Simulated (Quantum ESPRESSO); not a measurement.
# NbB2 (P6/mmm) in Quantum ESPRESSO: reference runs

Reference runs on NbB2: the cell as given and a disturbed copy.

Program: Quantum ESPRESSO 7.5. These are calculated values, not measurements. Logs are shortened: lines on timing, memory, paths and dates and some standing lists are left out, and cuts for length are marked.

## 1. The structure

It takes space group P6/mmm (No. 191, hexagonal). Conventional cell: a = 3.086 Å, b = 3.086 Å, c = 3.306 Å, α = 90.00°, β = 90.00°, γ = 120.00°. Nb (site symmetry 6/mmm) has 12 B at 2.43 Å as nearest neighbours. B (site symmetry -6m2) has 3 B at 1.78 Å as nearest neighbours.

## 2. Single point, PBEsol

pw.in

```
&CONTROL
  calculation = 'scf'
  prefix = 'pwscf'
  outdir = './tmp'
  pseudo_dir = './pseudo'
  tprnfor = .true.
  tstress = .true.
  disk_io = 'low'
/
&SYSTEM
  ibrav = 0
  celldm(1) = 8
  nat = 3
  ntyp = 2
  ecutwfc = 45
  ecutrho = 360
  nbnd = 16
  occupations = 'smearing'
  smearing = 'fd'
  degauss = 0.00367493
/
&ELECTRONS
  conv_thr = 6d-10
  electron_maxstep = 120
  mixing_beta = 0.5
/
ATOMIC_SPECIES
Nb    92.9064 nb_pbesol_v1.uspp.F.UPF
B     10.8100 b_pbesol_v1.4.uspp.F.UPF
CELL_PARAMETERS alat
  0.7289618525744   0.0000000000000   0.0000000000000
 -0.3644809262872   0.6312994827242   0.0000000000000
  0.0000000000000   0.0000000000000   0.7809293210016
ATOMIC_POSITIONS crystal
Nb     0.0000000000    0.0000000000    0.0000000000
B      0.6666666667    0.3333333333    0.5000000000
B      0.3333333333    0.6666666667    0.5000000000
K_POINTS automatic
10 10 8 0 0 0
```

pp_density.in

```
&INPUTPP
  prefix = 'pwscf'
  outdir = './tmp'
  filplot = 'density.dat'
  plot_num = 0
/
&PLOT
  nfile = 1
  filepp(1) = 'density.dat'
  iflag = 3
  output_format = 6
  fileout = 'density.cube'
/
```

pp_potential.in

```
&INPUTPP
  prefix = 'pwscf'
  outdir = './tmp'
  filplot = 'potential.dat'
  plot_num = 11
/
&PLOT
  nfile = 1
  filepp(1) = 'potential.dat'
  iflag = 3
  output_format = 6
  fileout = 'potential.cube'
/
```

Potentials or basis: GBRV 1.5 PBEsol.

On the command line:

```bash
$ OMP_NUM_THREADS=1 mpirun -n 2 pw.x -nk 2 -in pw.in > pw.out
$ OMP_NUM_THREADS=1 mpirun -n 1 pp.x -in pp_density.in > pp_density.out
$ OMP_NUM_THREADS=1 mpirun -n 1 pp.x -in pp_potential.in > pp_potential.out
```

pw.out:

```text
This program is part of the open-source Quantum ESPRESSO suite
     for quantum simulation of materials; please cite
[... 13 lines left out ...]
     --------------------
     sticks:   dense  smooth     PW     G-vecs:    dense   smooth      PW
     Sum         847     421    127                21199     7539    1317

     Using Slab Decomposition

     bravais-lattice index     =            0
     lattice parameter (alat)  =       8.0000  a.u.
     unit-cell volume          =     184.0017 (a.u.)^3
     number of atoms/cell      =            3
     number of atomic types    =            2
     number of electrons       =        19.00
     number of Kohn-Sham states=           16
     kinetic-energy cutoff     =      45.0000  Ry
     charge density cutoff     =     360.0000  Ry
     scf convergence threshold =      6.0E-10
     mixing beta               =       0.5000
     number of iterations used =            8  plain     mixing
     Exchange-correlation= SLA  PW   PSX  PSC
                           (   1   4  10   8   0   0   0)

     celldm(1)=   8.000000  celldm(2)=   0.000000  celldm(3)=   0.000000
     celldm(4)=   0.000000  celldm(5)=   0.000000  celldm(6)=   0.000000

     crystal axes: (cart. coord. in units of alat)
               a(1) = (   0.728962   0.000000   0.000000 )
               a(2) = (  -0.364481   0.631299   0.000000 )
               a(3) = (   0.000000   0.000000   0.780929 )

     reciprocal axes: (cart. coord. in units 2 pi/alat)
               b(1) = (  1.371814  0.792017 -0.000000 )
               b(2) = (  0.000000  1.584034  0.000000 )
               b(3) = (  0.000000 -0.000000  1.280526 )

     PseudoPot. # 1 for Nb read from file:
     nb_pbesol_v1.uspp.F.UPF
     Pseudo is Ultrasoft + core correction, Zval = 13.0
     Generated by new atomic code, or converted to UPF format
     Using radial grid of  887 points,  6 beta functions with:
                l(1) =   0
                l(2) =   0
                l(3) =   1
                l(4) =   1
                l(5) =   2
                l(6) =   2
     Q(r) pseudized with  6 coefficients,  rinner =    1.000   1.000   1.000
                                                       1.000   1.000

     PseudoPot. # 2 for B  read from file:
     b_pbesol_v1.4.uspp.F.UPF
     Pseudo is Ultrasoft + core correction, Zval =  3.0
     Generated by new atomic code, or converted to UPF format
     Using radial grid of  781 points,  4 beta functions with:
                l(1) =   0
                l(2) =   0
                l(3) =   1
                l(4) =   1
     Q(r) pseudized with  8 coefficients,  rinner =    1.100   1.100   1.100

     atomic species   valence    mass     pseudopotential
     Nb               13.00    92.90640     Nb( 1.00)
     B                 3.00    10.81000     B ( 1.00)

     24 Sym. Ops., with inversion, found

   Cartesian axes

     site n.     atom                  positions (alat units)
         1        Nb     tau(   1) = (   0.0000000   0.0000000   0.0000000  )
         2        B      tau(   2) = (   0.3644809   0.2104332   0.3904647  )
         3        B      tau(   3) = (  -0.0000000   0.4208663   0.3904647  )

     number of k points=    70  Fermi-Dirac smearing, width (Ry)=  0.0037
                       cart. coord. in units 2pi/alat
        k(    1) = (   0.0000000   0.0000000   0.0000000), wk =   0.0025000
        k(    2) = (   0.0000000   0.0000000   0.1600657), wk =   0.0050000
        k(    3) = (   0.0000000   0.0000000   0.3201314), wk =   0.0050000
        k(    4) = (   0.0000000   0.0000000   0.4801971), wk =   0.0050000
        k(    5) = (   0.0000000   0.0000000  -0.6402628), wk =   0.0025000
        k(    6) = (   0.0000000   0.1584034   0.0000000), wk =   0.0150000
[... 62 lines left out ...]
        k(   69) = (   0.4115442   0.7128154   0.4801971), wk =   0.0300000
        k(   70) = (   0.4115442   0.7128154  -0.6402628), wk =   0.0150000

     Dense  grid:    21199 G-vectors     FFT dimensions: (  36,  36,  40)

     Smooth grid:     7539 G-vectors     FFT dimensions: (  25,  25,  27)

     Initial potential from superposition of free atoms

     starting charge      18.9970, renormalised to      19.0000
     Starting wfcs are   21 randomized atomic wfcs

     Self-consistent Calculation

     iteration #  1     ecut=    45.00 Ry     beta= 0.50
     Davidson diagonalization with overlap
     ethr =  1.00E-02,  avg # of iterations =  2.9

     total energy              =    -130.50370163 Ry
     estimated scf accuracy    <       0.83955684 Ry

     iteration #  2     ecut=    45.00 Ry     beta= 0.50
     Davidson diagonalization with overlap
     ethr =  4.42E-03,  avg # of iterations =  2.2
[... 36 lines left out ...]
     total energy              =    -130.81583965 Ry
     estimated scf accuracy    <          8.2E-09 Ry

     iteration #  8     ecut=    45.00 Ry     beta= 0.50
     Davidson diagonalization with overlap
     ethr =  4.33E-11,  avg # of iterations =  2.2

     End of self-consistent calculation

          k = 0.0000 0.0000 0.0000 (   925 PWs)   bands (ev):

   -36.8818 -13.1124 -12.6315 -12.6315   4.4230  14.3974  14.4231  14.4231
    15.6016  20.0449  20.0449  21.9525  21.9525  23.0983  23.0983  23.2402

          k = 0.0000 0.0000 0.1601 (   943 PWs)   bands (ev):

   -36.8783 -13.1700 -12.6271 -12.6271   4.6779  13.5236  14.5998  14.5998
    16.3620  19.2037  19.2037  21.4094  21.4094  23.2170  24.3276  24.3276
[... 108 lines left out ...]
   -36.7760 -13.2960 -13.2734 -12.7615   7.3494  10.4582  12.8545  13.3904
    14.9594  19.7808  20.9542  22.9310  23.0322  23.9683  26.4217  30.0827

          k = 0.0000 0.6336-0.6403 (   938 PWs)   bands (ev):

   -36.7726 -13.3224 -13.2858 -12.7555   7.2704  10.9665  12.6482  12.8129
    15.1232  20.7576  21.1280  21.7581  23.4782  24.6916  25.7938  30.9509

          k = 0.0000-0.7920 0.0000 (   948 PWs)   bands (ev):

   -36.7864 -13.4173 -12.9753 -12.8139   8.1740   8.9740  13.4846  14.2354
    14.5119  19.0937  20.5188  21.4104  22.0170  24.7870  26.1885  27.6977

          k = 0.0000-0.7920 0.1601 (   930 PWs)   bands (ev):

   -36.7830 -13.4081 -13.0246 -12.8076   8.4272   8.6642  13.8382  14.0690
    14.2663  19.7739  19.8033  21.4617  22.7015  24.6251  26.4259  28.1792

          k = 0.0000-0.7920 0.3201 (   940 PWs)   bands (ev):

   -36.7750 -13.3860 -13.1422 -12.7927   8.0526   9.1151  13.2778  14.0963
    14.5519  19.2569  21.3557  21.5906  23.3382  24.3114  26.5445  29.4451

          k = 0.0000-0.7920 0.4802 (   940 PWs)   bands (ev):

   -36.7669 -13.3637 -13.2572 -12.7778   7.5545  10.0225  12.6788  13.4201
    15.1471  19.9096  21.7272  23.0258  23.2282  24.0527  25.7184  30.1287

          k = 0.0000-0.7920-0.6403 (   940 PWs)   bands (ev):

   -36.7636 -13.3545 -13.3041 -12.7715   7.3700  10.5789  12.4637  12.8907
    15.3706  20.9343  21.7864  22.3828  23.9013  23.9546  25.3110  29.1437

          k = 0.1372 0.2376 0.0000 (   935 PWs)   bands (ev):

   -36.8564 -13.0761 -12.8457 -12.6871   5.0285  13.1622  14.3356  14.7948
    14.9395  19.6035  20.0385  20.6327  21.3797  24.8113  25.0862  25.1292

          k = 0.1372 0.2376 0.1601 (   930 PWs)   bands (ev):
[... 186 lines left out ...]
   -36.7568 -13.2378 -13.1985 -13.0537   8.2564   9.1963  12.1657  14.3783
    14.4645  20.7515  22.2586  22.6602  24.2954  24.3597  25.5612  28.0402

          k = 0.4115 0.7128-0.6403 (   928 PWs)   bands (ev):

   -36.7534 -13.2839 -13.1901 -13.0458   8.1171   9.0724  12.5718  14.3059
    14.4401  20.9932  23.1331  23.2287  23.7769  24.6380  24.8144  27.5013

     the Fermi energy is    18.7359 ev

!    total energy              =    -130.81583965 Ry
     estimated scf accuracy    <          4.2E-10 Ry
     smearing contrib. (-TS)   =      -0.00073219 Ry
     internal energy E=F+TS    =    -130.81510746 Ry

     The total energy is F=E-TS. E is the sum of the following terms:
     one-electron contribution =      -7.36954968 Ry
     hartree contribution      =      15.63086571 Ry
     xc contribution           =     -24.46219537 Ry
     ewald contribution        =    -114.61422812 Ry

     convergence has been achieved in   8 iterations

     Forces acting on atoms (cartesian axes, Ry/au):

     atom    1 type  1   force =     0.00000000    0.00000000    0.00000000
     atom    2 type  2   force =     0.00000000    0.00000000    0.00000000
     atom    3 type  2   force =     0.00000000    0.00000000    0.00000000

     Total force =     0.000000     Total SCF correction =     0.000000

     Computing stress (Cartesian axis) and pressure

          total   stress  (Ry/bohr**3)                   (kbar)     P=        1.85
   0.00006844   0.00000000   0.00000000           10.07        0.00        0.00
  -0.00000000   0.00006844  -0.00000000           -0.00       10.07       -0.00
  -0.00000000   0.00000000  -0.00009912           -0.00        0.00      -14.58

=------------------------------------------------------------------------------=
   JOB DONE.
=------------------------------------------------------------------------------=
```

pp_potential.out:

```text
This program is part of the open-source Quantum ESPRESSO suite
     for quantum simulation of materials; please cite
         "P. Giannozzi et al., J. Phys.:Condens. Matter 21 395502 (2009);
         "P. Giannozzi et al., J. Phys.:Condens. Matter 29 465901 (2017);
         "P. Giannozzi et al., J. Chem. Phys. 152 154105 (2020);
     in publications or presentations arising from this work. More details at

     IMPORTANT: XC functional enforced from input :
     Exchange-correlation= PBESOL
                           (   1   4  10   8   0   0   0)
     Any further DFT definition will be discarded
     Please, verify this is what you really want

     G-vector sticks info
     --------------------
     sticks:   dense  smooth     PW     G-vecs:    dense   smooth      PW
     Sum         847     421    127                21199     7539    1317

     Using Slab Decomposition

     Calling punch_plot, plot_num =  11
     Writing data to file  potential.dat
     Reading data from file  potential.dat

     Writing data to be plotted to file potential.cube
     Plot Type: 3D                     Output format: Gaussian cube

=------------------------------------------------------------------------------=
   JOB DONE.
=------------------------------------------------------------------------------=
```

Wall time 8.7 s (2 MPI ranks of Arm Neoverse V2, shared host); peak memory 0.18 GiB.

What came out:

```yaml
Free_energy: -1779.8402 eV
Pressure: 0.2 GPa
Band_gap_on_the_k_mesh: none (metal or under the smearing width)
```

Stress tensor (GPa, compression positive):
```
 1.01  0.00  0.00
 0.00  1.01  0.00
 0.00  0.00 -1.46
```

Levels at points of the mesh, in eV from the Fermi level:
| k point | band 5 | band 6 | band 7 | band 8 | band 9 | band 10 | band 11 | band 12 | band 13 | band 14 |
| --- | --- | --- | --- | --- | --- | --- | --- | --- | --- | --- |
| (0.00, 0.00, 0.00) | -14.31 | -4.34 | -4.31 | -4.31 | -3.13 | 1.31 | 1.31 | 3.22 | 3.22 | 4.36 |
| (0.00, 0.00, -0.50) | -11.93 | -8.63 | -1.93 | -1.93 | -1.75 | -1.75 | -1.16 | -1.16 | 0.66 | 4.35 |
| (0.00, -0.50, 0.00) | -10.56 | -9.76 | -5.25 | -4.50 | -4.22 | 0.36 | 1.78 | 2.67 | 3.28 | 6.05 |
| (0.00, -0.50, -0.50) | -11.37 | -8.16 | -6.27 | -5.85 | -3.37 | 2.20 | 3.05 | 3.65 | 5.17 | 5.22 |

(Part 1 of 2 ends here.)
